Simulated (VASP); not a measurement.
# SnO: X-ray absorption at a core edge

SnO, P4/nmm (no. 129), 32 atoms in the cell. PBE, X-ray absorption, initial state without a core hole; PAW potentials O_GW, Sn_d_GW (PBE set).

Element with the hole: O; Shell: 1s; Excited electron: none; Cell repeated: 2 × 2 × 2.

## Input

INCAR:
```
SYSTEM = SnO
GGA = PE
PREC = Normal
ENCUT = 450
EDIFF = 1E-5
LREAL = Auto
LASPH = .TRUE.
ALGO = Normal
NELM = 120
LWAVE = .FALSE.
LCHARG = .FALSE.
ISMEAR = 0
SIGMA = 0.1
ICORELEVEL = 1
CLNT = 1
CLN = 1
CLL = 0
CLZ = 1
CH_LSPEC = .TRUE.
CH_SIGMA = 0.3
CH_NEDOS = 2000
CH_AMPLIFICATION = 320.0
NBANDS = 424
```

KPOINTS:
```
k-points
0
Gamma
  2 2 2
```

POSCAR:
```
SnO
1.0
    7.6273904400      0.0000000000      0.0000000000
    0.0000000000      7.6273904400      0.0000000000
    0.0000000000      0.0000000000      9.7738266000
O O Sn
1 15 16
Direct
    0.0000000000      0.0000000000      0.0000000000
    0.0000000000      0.0000000000      0.5000000000
    0.0000000000      0.5000000000      0.0000000000
    0.0000000000      0.5000000000      0.5000000000
    0.5000000000      0.0000000000      0.0000000000
    0.5000000000      0.0000000000      0.5000000000
    0.5000000000      0.5000000000      0.0000000000
    0.5000000000      0.5000000000      0.5000000000
    0.2500000000      0.2500000000      0.0000000000
    0.2500000000      0.2500000000      0.5000000000
    0.2500000000      0.7500000000      0.0000000000
    0.2500000000      0.7500000000      0.5000000000
    0.7500000000      0.2500000000      0.0000000000
    0.7500000000      0.2500000000      0.5000000000
    0.7500000000      0.7500000000      0.0000000000
    0.7500000000      0.7500000000      0.5000000000
    0.2500000000      0.0000000000      0.3823130700
    0.2500000000      0.0000000000      0.8823130700
    0.2500000000      0.5000000000      0.3823130700
    0.2500000000      0.5000000000      0.8823130700
    0.7500000000      0.0000000000      0.3823130700
    0.7500000000      0.0000000000      0.8823130700
    0.7500000000      0.5000000000      0.3823130700
    0.7500000000      0.5000000000      0.8823130700
    0.0000000000      0.2500000000      0.1176869300
    0.0000000000      0.2500000000      0.6176869300
    0.0000000000      0.7500000000      0.1176869300
    0.0000000000      0.7500000000      0.6176869300
    0.5000000000      0.2500000000      0.1176869300
    0.5000000000      0.2500000000      0.6176869300
    0.5000000000      0.7500000000      0.1176869300
    0.5000000000      0.7500000000      0.6176869300
```

Commands:
```
cat potpaw_PBE.64/O_GW/POTCAR potpaw_PBE.64/O_GW/POTCAR potpaw_PBE.64/Sn_d_GW/POTCAR > POTCAR
mpirun -np 4 vasp_std > vasp.out
```

## Result

- Onset on the program's own scale (eV): 521.6
- Main peak above the onset (eV): 4.9

Peaks of the broadened spectrum:

| Above the onset (eV) | Height relative to the largest peak |
|---|---|
| 1.2 | 0.76 |
| 4.9 | 1.00 |
| 10.6 | 0.41 |
| 14.1 | 0.62 |
| 18.9 | 0.24 |

Spectrum, largest value 1:

| Energy from the onset (eV) | Intensity |
|---|---|
| -3 | 0.02 |
| -2 | 0.06 |
| -1 | 0.07 |
| 0 | 0.37 |
| 1 | 0.75 |
| 2 | 0.64 |
| 3 | 0.61 |
| 4 | 0.80 |
| 5 | 1.00 |
| 6 | 0.58 |
| 7 | 0.27 |
| 8 | 0.14 |
| 9 | 0.19 |
| 10 | 0.36 |
| 11 | 0.39 |
| 12 | 0.26 |
| 13 | 0.38 |
| 14 | 0.62 |
| 15 | 0.51 |
| 16 | 0.46 |
| 17 | 0.26 |
| 18 | 0.23 |
| 19 | 0.24 |
| 20 | 0.23 |

The onset is where the spectrum, broadened by 0.6 eV, first reaches half the height of its first peak; its absolute energy rests on the level of a frozen core, so only differences between like runs count.

VASP 6.6.1 took 542 s on 4 cores (Intel Xeon Platinum 8375C @ 2.90GHz (Ice Lake)), a shared host.
